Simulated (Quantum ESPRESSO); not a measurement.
# CuPd (R-3m) in Quantum ESPRESSO: further runs

Runs on CuPd. Level: LDA. Tasks: single point, equation of state.

All numbers are computed with Quantum ESPRESSO 7.5; they aren't measurements. Logs are shortened: lines on timing, memory, paths and dates and some standing lists are left out, and cuts for length are marked.

**1. The crystal as given**

The structure is trigonal, space group R-3m (No. 166). Conventional cell: a = 2.709 Å, b = 2.709 Å, c = 12.657 Å, α = 90.00°, β = 90.00°, γ = 120.00°. Pd (site symmetry -3m) is surrounded by 6 Cu at 2.63 Å and 6 Pd at 2.71 Å. Around Cu (site symmetry -3m) lie 6 Pd at 2.63 Å and 6 Cu at 2.71 Å.

The cell comes from a database or a generator and needn't be the stable form of this composition.

**2. Single point, LDA, 12.60 Å³/atom**

Input file pw.in:

```
&CONTROL
  calculation = 'scf'
  prefix = 'pwscf'
  outdir = './tmp'
  pseudo_dir = './pseudo'
  tstress = .true.
  disk_io = 'nowf'
/
&SYSTEM
  ibrav = 0
  nat = 2
  ntyp = 2
  ecutwfc = 56
  ecutrho = 448
  nbnd = 25
  occupations = 'smearing'
  smearing = 'fd'
  degauss = 0.00367493
/
&ELECTRONS
  conv_thr = 4d-10
  electron_maxstep = 120
  mixing_beta = 0.5
/
ATOMIC_SPECIES
Pd   106.4200 pd_lda_v1.4.uspp.F.UPF
Cu    63.5460 cu_lda_v1.2.uspp.F.UPF
CELL_PARAMETERS angstrom
   1.3269244229    0.7661001727    4.1328295160
  -1.3269244229    0.7661001727    4.1328295160
   0.0000000000   -1.5322003455    4.1328295160
ATOMIC_POSITIONS crystal
Pd     0.5000000000    0.5000000000    0.5000000000
Cu     0.0000000000    0.0000000000    0.0000000000
K_POINTS automatic
11 11 11 0 0 0
```

Potentials or basis: GBRV 1.5 LDA.

Started as:

```console
OMP_NUM_THREADS=1 mpirun -n 2 pw.x -nk 2 -in pw.in > pw.out
```

pw.out:

```text
This program is part of the open-source Quantum ESPRESSO suite
     for quantum simulation of materials; please cite
         "P. Giannozzi et al., J. Phys.:Condens. Matter 21 395502 (2009);
         "P. Giannozzi et al., J. Phys.:Condens. Matter 29 465901 (2017);
         "P. Giannozzi et al., J. Chem. Phys. 152 154105 (2020);
     in publications or presentations arising from this work. More details at

     Message from routine setup:
     using ibrav=0 with symmetry is DISCOURAGED, use correct ibrav instead

     K-points division:     npool     =       2
     Subspace diagonalization in iterative solution of the eigenvalue problem:
     a serial algorithm will be used

     G-vector sticks info
     --------------------
     sticks:   dense  smooth     PW     G-vecs:    dense   smooth      PW
     Sum        1405     699    245                27161     9595    1941

     Using Slab Decomposition

     bravais-lattice index     =            0
     lattice parameter (alat)  =       8.3294  a.u.
     unit-cell volume          =     170.1089 (a.u.)^3
     number of atoms/cell      =            2
     number of atomic types    =            2
     number of electrons       =        35.00
     number of Kohn-Sham states=           25
     kinetic-energy cutoff     =      56.0000  Ry
     charge density cutoff     =     448.0000  Ry
     scf convergence threshold =      4.0E-10
     mixing beta               =       0.5000
     number of iterations used =            8  plain     mixing
     Exchange-correlation= SLA  PZ   NOGX NOGC
                           (   1   1   0   0   0   0   0)

     celldm(1)=   8.329367  celldm(2)=   0.000000  celldm(3)=   0.000000
     celldm(4)=   0.000000  celldm(5)=   0.000000  celldm(6)=   0.000000

     crystal axes: (cart. coord. in units of alat)
               a(1) = (   0.301046   0.173809   0.937636 )
               a(2) = (  -0.301046   0.173809   0.937636 )
               a(3) = (   0.000000  -0.347618   0.937636 )

     reciprocal axes: (cart. coord. in units 2 pi/alat)
               b(1) = (  1.660875  0.958907  0.355504 )
               b(2) = ( -1.660875  0.958907  0.355504 )
               b(3) = ( -0.000000 -1.917813  0.355504 )

     PseudoPot. # 1 for Pd read from file:
     pd_lda_v1.4.uspp.F.UPF
     Pseudo is Ultrasoft + core correction, Zval = 16.0
     Generated by new atomic code, or converted to UPF format
     Using radial grid of  887 points,  6 beta functions with:
                l(1) =   0
                l(2) =   0
                l(3) =   1
                l(4) =   1
                l(5) =   2
                l(6) =   2
     Q(r) pseudized with  8 coefficients,  rinner =    1.130   1.130   1.130
                                                       1.130   1.130

     PseudoPot. # 2 for Cu read from file:
     cu_lda_v1.2.uspp.F.UPF
     Pseudo is Ultrasoft + core correction, Zval = 19.0
     Generated by new atomic code, or converted to UPF format
     Using radial grid of  867 points,  6 beta functions with:
                l(1) =   0
                l(2) =   0
                l(3) =   1
                l(4) =   1
                l(5) =   2
                l(6) =   2
     Q(r) pseudized with  8 coefficients,  rinner =    1.150   1.150   1.150
                                                       1.150   1.150

     atomic species   valence    mass     pseudopotential
     Pd               16.00   106.42000     Pd( 1.00)
     Cu               19.00    63.54600     Cu( 1.00)

     12 Sym. Ops., with inversion, found

   Cartesian axes

     site n.     atom                  positions (alat units)
         1        Pd     tau(   1) = (   0.0000000  -0.0000000   1.4064543  )
         2        Cu     tau(   2) = (   0.0000000   0.0000000   0.0000000  )

     number of k points=   146  Fermi-Dirac smearing, width (Ry)=  0.0037

     Number of k-points >= 100: set verbosity='high' to print them.

     Dense  grid:    27161 G-vectors     FFT dimensions: (  60,  60,  60)

     Smooth grid:     9595 G-vectors     FFT dimensions: (  40,  40,  40)

     Check: negative core charge=   -0.000001

     Initial potential from superposition of free atoms

     starting charge      33.5000, renormalised to      35.0000

     negative rho (up, down):  7.551E-02 0.000E+00
     Starting wfcs are   25 randomized atomic wfcs

     Self-consistent Calculation

     iteration #  1     ecut=    56.00 Ry     beta= 0.50
     Davidson diagonalization with overlap
     ethr =  1.00E-02,  avg # of iterations =  5.5

     negative rho (up, down):  7.417E-02 0.000E+00

     total energy              =    -600.07507287 Ry
     estimated scf accuracy    <       5.26572466 Ry

     iteration #  2     ecut=    56.00 Ry     beta= 0.50
     Davidson diagonalization with overlap
     ethr =  1.00E-02,  avg # of iterations =  2.0

     negative rho (up, down):  7.612E-02 0.000E+00

     total energy              =    -601.46010705 Ry
     estimated scf accuracy    <       4.83749820 Ry

     iteration #  3     ecut=    56.00 Ry     beta= 0.50
     Davidson diagonalization with overlap
     ethr =  1.00E-02,  avg # of iterations =  1.8

     negative rho (up, down):  7.603E-02 0.000E+00

     total energy              =    -602.22430148 Ry
     estimated scf accuracy    <       1.38644380 Ry

     iteration #  4     ecut=    56.00 Ry     beta= 0.50
     Davidson diagonalization with overlap
     ethr =  3.96E-03,  avg # of iterations =  1.7

     negative rho (up, down):  7.609E-02 0.000E+00

     total energy              =    -602.35327714 Ry
     estimated scf accuracy    <       0.05834050 Ry

     iteration #  5     ecut=    56.00 Ry     beta= 0.50
     Davidson diagonalization with overlap
     ethr =  1.67E-04,  avg # of iterations =  2.3

     negative rho (up, down):  7.619E-02 0.000E+00

     total energy              =    -602.36180009 Ry
     estimated scf accuracy    <       0.00369212 Ry

     iteration #  6     ecut=    56.00 Ry     beta= 0.50
     Davidson diagonalization with overlap
     ethr =  1.05E-05,  avg # of iterations =  3.1

     negative rho (up, down):  7.623E-02 0.000E+00

     total energy              =    -602.36247247 Ry
     estimated scf accuracy    <       0.00221577 Ry

     iteration #  7     ecut=    56.00 Ry     beta= 0.50
     Davidson diagonalization with overlap
     ethr =  6.33E-06,  avg # of iterations =  1.1

     negative rho (up, down):  7.625E-02 0.000E+00

     total energy              =    -602.36265450 Ry
     estimated scf accuracy    <       0.00009719 Ry

     iteration #  8     ecut=    56.00 Ry     beta= 0.50
     Davidson diagonalization with overlap
     ethr =  2.78E-07,  avg # of iterations =  2.2

     negative rho (up, down):  7.626E-02 0.000E+00

     total energy              =    -602.36266030 Ry
     estimated scf accuracy    <       0.00003748 Ry

     iteration #  9     ecut=    56.00 Ry     beta= 0.50
     Davidson diagonalization with overlap
     ethr =  1.07E-07,  avg # of iterations =  1.9

     negative rho (up, down):  7.626E-02 0.000E+00

     total energy              =    -602.36266635 Ry
     estimated scf accuracy    <       0.00000144 Ry

     iteration # 10     ecut=    56.00 Ry     beta= 0.50
     Davidson diagonalization with overlap
     ethr =  4.11E-09,  avg # of iterations =  1.9

     negative rho (up, down):  7.626E-02 0.000E+00

     total energy              =    -602.36266644 Ry
     estimated scf accuracy    <       0.00000025 Ry

     iteration # 11     ecut=    56.00 Ry     beta= 0.50
     Davidson diagonalization with overlap
     ethr =  7.16E-10,  avg # of iterations =  2.0

     negative rho (up, down):  7.626E-02 0.000E+00

     total energy              =    -602.36266647 Ry
     estimated scf accuracy    <          3.7E-09 Ry

     iteration # 12     ecut=    56.00 Ry     beta= 0.50
     Davidson diagonalization with overlap
     ethr =  1.06E-11,  avg # of iterations =  2.2

     negative rho (up, down):  7.626E-02 0.000E+00

     total energy              =    -602.36266647 Ry
     estimated scf accuracy    <          4.7E-10 Ry

     iteration # 13     ecut=    56.00 Ry     beta= 0.50
     Davidson diagonalization with overlap
     ethr =  1.33E-12,  avg # of iterations =  1.8

     negative rho (up, down):  7.626E-02 0.000E+00

     End of self-consistent calculation

     Number of k-points >= 100: set verbosity='high' to print the bands.

     the Fermi energy is    18.3090 ev

!    total energy              =    -602.36266647 Ry
     estimated scf accuracy    <          4.8E-11 Ry
     smearing contrib. (-TS)   =      -0.00040203 Ry
     internal energy E=F+TS    =    -602.36226444 Ry

     The total energy is F=E-TS. E is the sum of the following terms:
     one-electron contribution =    -312.45740639 Ry
     hartree contribution      =     182.95642735 Ry
     xc contribution           =     -69.48517559 Ry
     ewald contribution        =    -403.37610982 Ry

     convergence has been achieved in  13 iterations

     Computing stress (Cartesian axis) and pressure

     negative rho (up, down):  7.626E-02 0.000E+00
          total   stress  (Ry/bohr**3)                   (kbar)     P=       22.50
   0.00013682  -0.00000000   0.00000000           20.13       -0.00        0.00
  -0.00000000   0.00013682   0.00000000           -0.00       20.13        0.00
   0.00000000   0.00000000   0.00018528            0.00        0.00       27.26

=------------------------------------------------------------------------------=
   JOB DONE.
=------------------------------------------------------------------------------=
```

Run time: 1.7 min. Hardware: 2 MPI ranks of Intel Xeon Platinum 8259CL at 2.50GHz (Skylake/Cascade Lake), shared host; peak memory 0.28 GiB.

Results:

```yaml
Free_energy: -8195.5616 eV
Pressure: 2.3 GPa
Band_gap_on_the_k_mesh: none (metal or under the smearing width)
```

**3. Single point, LDA, 12.87 Å³/atom**

Changes to pw.in since step 2:

```diff
@@ -28,5 +28,5 @@
 CELL_PARAMETERS angstrom
-   1.3269244229    0.7661001727    4.1328295160
-  -1.3269244229    0.7661001727    4.1328295160
-   0.0000000000   -1.5322003455    4.1328295160
+   1.3362692690    0.7714954221    4.1619349081
+  -1.3362692690    0.7714954221    4.1619349081
+   0.0000000000   -1.5429908443    4.1619349081
 ATOMIC_POSITIONS crystal
```

Potentials or basis: GBRV 1.5 LDA.

Started as:

```console
OMP_NUM_THREADS=1 mpirun -n 2 pw.x -nk 2 -in pw.in > pw.out
```

Run time: 1.7 min. Hardware: 2 MPI ranks of Intel Xeon Platinum 8259CL at 2.50GHz (Skylake/Cascade Lake), shared host; peak memory 0.3 GiB.

Results (log left out):

```yaml
Free_energy: -8195.5625 eV
Pressure: -2.2 GPa
Band_gap_on_the_k_mesh: none (metal or under the smearing width)
```

**4. Single point, LDA, 13.14 Å³/atom**

Changes to pw.in since step 3:

```diff
@@ -28,5 +28,5 @@
 CELL_PARAMETERS angstrom
-   1.3362692690    0.7714954221    4.1619349081
-  -1.3362692690    0.7714954221    4.1619349081
-   0.0000000000   -1.5429908443    4.1619349081
+   1.3454852103    0.7768162483    4.1906388145
+  -1.3454852103    0.7768162483    4.1906388145
+   0.0000000000   -1.5536324968    4.1906388145
 ATOMIC_POSITIONS crystal
```

Started as:

```console
OMP_NUM_THREADS=1 mpirun -n 2 pw.x -nk 2 -in pw.in > pw.out
```

It took 2.5 min on 2 MPI ranks of Intel Xeon Platinum 8259CL at 2.50GHz (Skylake/Cascade Lake), shared host; peak memory 0.3 GiB.

It converged, with:

```
Free energy            : -8195.5495 eV
Pressure               : -6.0 GPa
Band gap on the k mesh : none (metal or under the smearing width)
```

**5. Single point, LDA, 13.41 Å³/atom**

Changes to pw.in since step 4:

```diff
@@ -28,5 +28,5 @@
 CELL_PARAMETERS angstrom
-   1.3454852103    0.7768162483    4.1906388145
-  -1.3454852103    0.7768162483    4.1906388145
-   0.0000000000   -1.5536324968    4.1906388145
+   1.3545766024    0.7820651660    4.2189548006
+  -1.3545766024    0.7820651660    4.2189548006
+   0.0000000000   -1.5641303321    4.2189548006
 ATOMIC_POSITIONS crystal
```

Started as:

```console
OMP_NUM_THREADS=1 mpirun -n 2 pw.x -nk 2 -in pw.in > pw.out
```

Run time: 2.5 min. Hardware: 2 MPI ranks of Intel Xeon Platinum 8259CL at 2.50GHz (Skylake/Cascade Lake), shared host; peak memory 0.3 GiB.

It converged, with:

```yaml
Free_energy: -8195.5245 eV
Pressure: -9.4 GPa
Band_gap_on_the_k_mesh: none (metal or under the smearing width)
```

**6. Single point, LDA, 13.68 Å³/atom**

Changes to pw.in since step 5:

```diff
@@ -28,5 +28,5 @@
 CELL_PARAMETERS angstrom
-   1.3545766024    0.7820651660    4.2189548006
-  -1.3545766024    0.7820651660    4.2189548006
-   0.0000000000   -1.5641303321    4.2189548006
+   1.3635475698    0.7872445565    4.2468957129
+  -1.3635475698    0.7872445565    4.2468957129
+   0.0000000000   -1.5744891130    4.2468957129
 ATOMIC_POSITIONS crystal
```

Potentials or basis: GBRV 1.5 LDA.

Started as:

```console
OMP_NUM_THREADS=1 mpirun -n 2 pw.x -nk 2 -in pw.in > pw.out
```

Wall time 2.4 min (2 MPI ranks of Intel Xeon Platinum 8259CL at 2.50GHz (Skylake/Cascade Lake), shared host); peak memory 0.3 GiB.

Results (log left out):

```yaml
Free_energy: -8195.4888 eV
Pressure: -12.4 GPa
Band_gap_on_the_k_mesh: none (metal or under the smearing width)
```

**7. Single point, LDA, 13.94 Å³/atom**

Changes to pw.in since step 6:

```diff
@@ -28,5 +28,5 @@
 CELL_PARAMETERS angstrom
-   1.3635475698    0.7872445565    4.2468957129
-  -1.3635475698    0.7872445565    4.2468957129
-   0.0000000000   -1.5744891130    4.2468957129
+   1.3724020229    0.7923566773    4.2744737305
+  -1.3724020229    0.7923566773    4.2744737305
+   0.0000000000   -1.5847133548    4.2744737305
 ATOMIC_POSITIONS crystal
```

Started as:

```console
OMP_NUM_THREADS=1 mpirun -n 2 pw.x -nk 2 -in pw.in > pw.out
```

It took 2.5 min on 2 MPI ranks of Intel Xeon Platinum 8259CL at 2.50GHz (Skylake/Cascade Lake), shared host; peak memory 0.32 GiB.

The run converged. Its results:

```yaml
Free_energy: -8195.4438 eV
Pressure: -14.9 GPa
Band_gap_on_the_k_mesh: none (metal or under the smearing width)
```

**8. Single point, LDA, 14.21 Å³/atom**

Changes to pw.in since step 7:

```diff
@@ -28,5 +28,5 @@
 CELL_PARAMETERS angstrom
-   1.3724020229    0.7923566773    4.2744737305
-  -1.3724020229    0.7923566773    4.2744737305
-   0.0000000000   -1.5847133548    4.2744737305
+   1.3811436728    0.7974036712    4.3017004119
+  -1.3811436728    0.7974036712    4.3017004119
+   0.0000000000   -1.5948073425    4.3017004119
 ATOMIC_POSITIONS crystal
```

Started as:

```console
OMP_NUM_THREADS=1 mpirun -n 2 pw.x -nk 2 -in pw.in > pw.out
```

Run time: 2.6 min. Hardware: 2 MPI ranks of Intel Xeon Platinum 8259CL at 2.50GHz (Skylake/Cascade Lake), shared host; peak memory 0.32 GiB.

Results (log left out):

- Free energy: -8195.3908 eV
- Pressure: -17.2 GPa
- Band gap on the k mesh: none (metal or under the smearing width)

**9. Equation of state, LDA**

Potentials or basis: GBRV 1.5 LDA.

No new run: the results of the series are fitted here.

Results:

| Item | Value |
| --- | --- |
| Equilibrium volume | 12.75 Å³/atom |
| Bulk modulus at fixed shape and positions | 208 GPa |
| Pressure derivative of the bulk modulus | 5.3 |

Energy against volume, from the lowest point:
```tsv
volume (Å³/atom)	energy (meV/atom)
12.604	0.45
12.872	0.00
13.140	6.47
13.408	18.99
13.676	36.84
13.945	59.33
14.213	85.85
```

Caveat: the cell was scaled at fixed shape and fractional positions, which overstates the stiffness of a crystal with free parameters, most of all of layers and chains.
